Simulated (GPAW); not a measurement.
# Cu (Fm-3m) in GPAW: settings compared

Aim: see how the results for Cu move with the level of theory and the settings. Levels: PBE, vdW-DF-cx, r2SCAN+U, optB88-vdW. Tasks: equation of state, band structure.

Program: GPAW 26.7.0. These are calculated values, not measurements. Logs are shortened: lines on timing, memory, paths and dates and some standing lists are left out, and cuts for length are marked. The log counts tension as positive stress, the text compression.

## Step 1: The structure

The structure is cubic, space group Fm-3m (No. 225). The conventional cell has a = 3.615 Å, b = 3.615 Å, c = 3.615 Å, α = 90.00°, β = 90.00°, γ = 90.00°. Around Cu (site symmetry m-3m) lie 12 Cu at 2.56 Å.

## Step 2: Equation of state, PBE

Contents of run.py:

```python
from ase.eos import EquationOfState
from ase.io import Trajectory, read
from ase.units import GPa
from gpaw import GPAW

atoms = read('Cu.xyz')

traj = Trajectory('eos.traj', 'w')
volumes, energies = [], []
for x in [0.94, 0.96, 0.98, 1.0, 1.02, 1.04, 1.06]:
    a = atoms.copy()
    a.set_cell(atoms.cell * x**(1 / 3), scale_atoms=True)
    calc = GPAW(mode='fd',
                h=0.16,
                xc='PBE',
                kpts={'size': (13, 13, 13), 'gamma': True},
                occupations={'name': 'fermi-dirac', 'width': 0.05},
                nbands=14,
                convergence={'density': 1e-05, 'energy': 1e-05},
                maxiter=150,
                txt=f'eos-{x:.2f}.txt')
    a.calc = calc
    energies.append(a.get_potential_energy(force_consistent=True))
    volumes.append(a.get_volume())
    calc.write(f'eos-{x:.2f}.gpw')
    traj.write(a)
    print(f'{x:.2f} {volumes[-1]:10.4f} A^3 {energies[-1]:14.6f} eV', flush=True)

v0, e0, B = EquationOfState(volumes, energies, eos='birchmurnaghan').fit()
print(f'V0 = {v0:.4f} A^3, E0 = {e0:.6f} eV, B0 = {B / GPa:.2f} GPa')
```

Contents of Cu.xyz:

```xyz
1
Lattice="0.0000000000 1.8075000000 1.8075000000 1.8075000000 0.0000000000 1.8075000000 1.8075000000 1.8075000000 0.0000000000" Properties=species:S:1:pos:R:3 pbc="T T T"
Cu     0.0000000000      0.0000000000      0.0000000000
```

Potentials or basis: GPAW PAW data sets (gpaw-data 1.2.1), fd.

Launch:

```bash
OMP_NUM_THREADS=1 python run.py
```

The program printed:

```text
__  _  _
 | _ |_)|_||  |
 |__||  | ||/\| - 26.7.0

Input parameters:
  mode=FD(),
  convergence={'density': 1e-05, 'energy': 1e-05},
  h=0.16,
  kpts=MonkhorstPack(size=(13, 13, 13), gamma=True),
  maxiter=150,
  nbands=14,
  occupations=Occupations(name='fermi-dirac', width=0.05),
  xc=XC(name='PBE')

Diagonalizing LCAO Hamiltonian
Converting LCAO to fd mode

       Cu

Atoms  # Å, Bohr magnetons
|   | symbol |        x |        y |        z |    initial magnetic moments |
|---|--------|----------|----------|----------|-----------------------------|
| 0 |     Cu | 0.000000 | 0.000000 | 0.000000 | ( 0.0000,  0.0000,  0.0000) |

Unit cell  # Å
| periodic |        x |        y |        z |  lengths |    angles |
|----------|----------|----------|----------|----------|-----------|
|      yes | 0.000000 | 1.770602 | 1.770602 | 2.504009 | 60.000000 |
|      yes | 1.770602 | 0.000000 | 1.770602 | 2.504009 | 60.000000 |
|      yes | 1.770602 | 1.770602 | 0.000000 | 2.504009 | 60.000000 |

Number of symmetries: 48
Symmetry operations  # r_c * U_cc + t_c -> r_c
|    | kind |            matrix            |
|----|------|------------------------------|
|  0 |  σ   |  1, 0, 0,  1, 0,-1,  1,-1, 0 |
|  1 |  C2  |  1, 0, 0,  1,-1, 0,  1, 0,-1 |
|  2 |  E   |  1, 0, 0,  0, 1, 0,  0, 0, 1 |
|  3 |  σ   |  1, 0, 0,  0, 0, 1,  0, 1, 0 |
|  4 |  C4  |  1, 0,-1,  1, 0, 0,  1,-1, 0 |
|  5 |  S6  |  1, 0,-1,  1,-1, 0,  1, 0, 0 |
|  6 |  σ   |  1, 0,-1,  0, 1,-1,  0, 0,-1 |
|  7 |  C3  |  1, 0,-1,  0, 0,-1,  0, 1,-1 |
|  8 |  S6  |  1,-1, 0,  1, 0, 0,  1, 0,-1 |
|  9 |  C4  |  1,-1, 0,  1, 0,-1,  1, 0, 0 |
| 10 |  C3  |  1,-1, 0,  0,-1, 1,  0,-1, 0 |
| 11 |  σ   |  1,-1, 0,  0,-1, 0,  0,-1, 1 |
| 12 |  σ   |  0, 1, 0,  1, 0, 0,  0, 0, 1 |
| 13 |  C4  |  0, 1, 0,  0, 1,-1, -1, 1, 0 |
| 14 |  C3  |  0, 1, 0,  0, 0, 1,  1, 0, 0 |
| 15 |  S6  |  0, 1, 0, -1, 1, 0,  0, 1,-1 |
| 16 |  C2  |  0, 1,-1,  1, 0,-1,  0, 0,-1 |
| 17 |  σ   |  0, 1,-1,  0, 1, 0, -1, 1, 0 |
| 18 |  S4  |  0, 1,-1,  0, 0,-1,  1, 0,-1 |
| 19 |  C4  |  0, 1,-1, -1, 1, 0,  0, 1, 0 |
| 20 |  C3  |  0, 0, 1,  1, 0, 0,  0, 1, 0 |
| 21 |  σ   |  0, 0, 1,  0, 1, 0,  1, 0, 0 |
| 22 |  S6  |  0, 0, 1,  0,-1, 1, -1, 0, 1 |
| 23 |  C4  |  0, 0, 1, -1, 0, 1,  0,-1, 1 |
| 24 |  S4  |  0, 0,-1,  1, 0,-1,  0, 1,-1 |
| 25 |  C3  |  0, 0,-1,  0, 1,-1,  1, 0,-1 |
| 26 |  C2  |  0, 0,-1,  0,-1, 0, -1, 0, 0 |
| 27 |  S6  |  0, 0,-1, -1, 0, 0,  0,-1, 0 |
| 28 |  S4  |  0,-1, 1,  1,-1, 0,  0,-1, 0 |
| 29 |  C4  |  0,-1, 1,  0, 0, 1, -1, 0, 1 |
| 30 |  C2  |  0,-1, 1,  0,-1, 0,  1,-1, 0 |
| 31 |  σ   |  0,-1, 1, -1, 0, 1,  0, 0, 1 |
| 32 |  C3  |  0,-1, 0,  1,-1, 0,  0,-1, 1 |
| 33 |  S6  |  0,-1, 0,  0, 0,-1, -1, 0, 0 |
| 34 |  S4  |  0,-1, 0,  0,-1, 1,  1,-1, 0 |
| 35 |  C2  |  0,-1, 0, -1, 0, 0,  0, 0,-1 |
| 36 |  C2  | -1, 1, 0,  0, 1, 0,  0, 1,-1 |
| 37 |  S6  | -1, 1, 0,  0, 1,-1,  0, 1, 0 |
| 38 |  S4  | -1, 1, 0, -1, 0, 1, -1, 0, 0 |
| 39 |  C3  | -1, 1, 0, -1, 0, 0, -1, 0, 1 |
| 40 |  S6  | -1, 0, 1,  0, 0, 1,  0,-1, 1 |
| 41 |  C2  | -1, 0, 1,  0,-1, 1,  0, 0, 1 |
| 42 |  C3  | -1, 0, 1, -1, 1, 0, -1, 0, 0 |
| 43 |  S4  | -1, 0, 1, -1, 0, 0, -1, 1, 0 |
| 44 |  C2  | -1, 0, 0,  0, 0,-1,  0,-1, 0 |
| 45 |  i   | -1, 0, 0,  0,-1, 0,  0, 0,-1 |
| 46 |  σ   | -1, 0, 0, -1, 1, 0, -1, 0, 1 |
| 47 |  C2  | -1, 0, 0, -1, 0, 1, -1, 1, 0 |

BZ-sampling:
  Number of BZ points: 2197
  Number of IBZ points: 84

  Monkhorst-Pack size: [13, 13, 13]
  Monkhorst-Pack shift: [0, 0, 0]

K-points  # in reciprocal-cell coordinates
|     |                                coordinates |     weight |
|-----|--------------------------------------------|------------|
|   0 | (  0.00000000,   0.00000000,   0.00000000) | 0.00045517 |
|   1 | (  0.07692308,   0.07692308,   0.00000000) | 0.00273100 |
|   2 | (  0.07692308,   0.07692308,   0.07692308) | 0.00364133 |
|   3 | (  0.15384615,   0.07692308,   0.07692308) | 0.00546199 |
|   4 | (  0.15384615,   0.15384615,   0.00000000) | 0.00273100 |
|   5 | (  0.15384615,   0.15384615,   0.07692308) | 0.01092399 |
|   6 | (  0.15384615,   0.15384615,   0.15384615) | 0.00364133 |
|   7 | (  0.23076923,   0.15384615,   0.07692308) | 0.01092399 |
|   8 | (  0.23076923,   0.15384615,   0.15384615) | 0.01092399 |
|   9 | (  0.23076923,   0.23076923,   0.00000000) | 0.00273100 |
| ... |                                            |            |
|  83 | (  0.46153846,   0.46153846,   0.46153846) | 0.00364133 |

Uniform wave function grid shape: (np.int64(12), np.int64(12), np.int64(12))
Spin-components: 1 (collinear spins)
Bands:           14
Projectors:      6
Spin-degeneracy: 2
Datatype:        complex128

Parallelization:
  kpt:    1
  domain: 1
  band:   1

Density:
  Valence electrons: 11.0
  Components: 1
  Grid points: [12 12 12]
  Charge: 0.0  # |e|

Potential:
  Grid points: [12 12 12]

species:
  Cu:
    name:    Copper
    Z:       29.0
    valence: 11
    core:    18
    charge:  0.0  # [|e|]
    compensation charges:
      type: gauss
      rc: 0.33  # [Å]
      lmax: 2
    cutoffs:
      filter: 2.06  # [Å]
      core: 2.43  # [Å]
    projectors
    | kind |    occ | energy [eV] | rcut [Å] |
    |------|--------|-------------|----------|
    |   4s |  1.000 |      -4.609 |    1.164 |
    |   4p |  0.000 |      -0.698 |    1.164 |
    |   3d | 10.000 |      -5.039 |    1.058 |
    |    s |        |      22.603 |    1.164 |
    |    p |        |      26.513 |    1.164 |
    |    d |        |      22.172 |    1.058 |

    Using partial waves for Cu as LCAO basis

Reference energy: -45021.451841  # eV

eigensolver:
  PPCG
  Converge bands: occupied
  niter=2

density mixing:
  MSR1-Mixer
  Pratt-step length: 0.05
  Maximum mixing coefficient: 0.75
  Old densities: 10
  SVD Regularization: 0.005
  Good broyden scale: 1.0
  Trust region scale: 1.0
  Backstep threshold: 4.0
  History deletion threshold: 6.0
  Fourier metric: weight=20.0, sigma=0.015

occupation numbers:
  Fermi-Dirac:
    width: 0.0500  # eV

FastPoissonSolver using
    Stencil: 12*3+1=37 point O(h^6) finite-difference Laplacian
    FFT axes: [np.int64(0), np.int64(1), np.int64(2)]
    FST axes: []

xc functional:
  name: PBE with 2 nearest neighbor stencil
interpolation: tri-quintic # 5. degree polynomial

convergence criteria:
- Maximum integral of absolute [dens]ity change: 1e-05 electrons / valence electron
- Maximum [total energy] change in last 3 cyles: 1e-05 eV / valence electron
- Maximum integral of absolute [eigenst]ate change: 4e-08 eV^2 / valence electron
maximum number of iterations: 150

SCF iterations
|iter     | |      energy | eigst |  dens |
|---------|-|-------------|-------|-------|
|iter:   1| |   -4.738659 | +0.39 |       |
|iter:   2| |   -4.382890 | -1.25 | -0.90 |
|iter:   3| |   -3.787554 | -0.90 | -0.99 |
|iter:   4| |   -3.777810 | -2.70 | -1.85 |
|iter:   5| |   -3.770548 | -2.92 | -1.97 |
|iter:   6| |   -3.770555 | -4.35 | -3.57 |
|iter:   7| |   -3.770552c| -5.31 | -3.62 |
|iter:   8| |   -3.770552c| -6.48 | -4.58 |
|iter:   9| |   -3.770552c| -7.22 | -4.70 |
|iter:  10| |   -3.770552c| -7.78c| -5.99c|

Converged in 10 steps
Energy contributions relative to reference atoms: (reference = -45021.451841)

Energy contributions:
  Kinetic:         -10.861806
  Coulomb:           8.484187
  Zero:              0.112372
  External:          0.000000
  Xc:               -1.503946
  Entropy:          -0.002719
  Spinorbit:         0.000000
  ----------------------------
  Free energy:      -3.771912
  Extrapolated:     -3.770552

dipole moment: (-7.736326, -7.736326, -7.736326)  # |e|*Ang

Fermi level: 9.058
Eigenvalues  # (at kpt = [0.000, 0.000, 0.000])
| band index |      eig [eV] | occ [0-2] |
|------------|---------------|-----------|
|          0 |        -0.990 |     2.000 |
|          1 |         5.643 |     2.000 |
|          2 |         5.643 |     2.000 |
|          3 |         5.643 |     2.000 |
|          4 |         6.546 |     2.000 |
|          5 |         6.546 |     2.000 |
|          6 |        32.425 |     0.000 |
|          7 |        35.304 |     0.000 |
|          8 |        35.307 |     0.000 |
|          9 |        35.307 |     0.000 |
|         10 |        37.546 |     0.000 |
|         11 |        37.549 |     0.000 |
|         12 |        37.549 |     0.000 |
|         13 |        41.399 |     0.000 |

No gap
No difference between direct/indirect transitions
# Writing to eos-0.94.gpw (mode='')
```

Run time: 2.4 min. Hardware: 1 thread of Arm Neoverse V2, shared host; peak memory 0.35 GiB.

Results:

```yaml
Equilibrium_volume: "12.52 Å³/atom (rough: see the caveat)"
Bulk_modulus: 134 GPa (rough)
```

Energy against volume, from the lowest point:
| volume (Å³/atom) | energy (meV/atom) |
| --- | --- |
| 11.102 | 72.53 |
| 11.338 | 49.67 |
| 11.574 | 31.61 |
| 11.810 | 17.69 |
| 12.047 | 7.68 |
| 12.283 | 1.80 |
| 12.519 | 0.00 |

Caveat: with these Cu and Au data sets, volumes or pressures lay over 1.5 % or 2 GPa off other programs in two to four cells of ten; the fit is doubtful: noisy points or a state that changes with volume; the minimum lies near or beyond the end of the volumes run.

(Continued in part 2 of 2.)
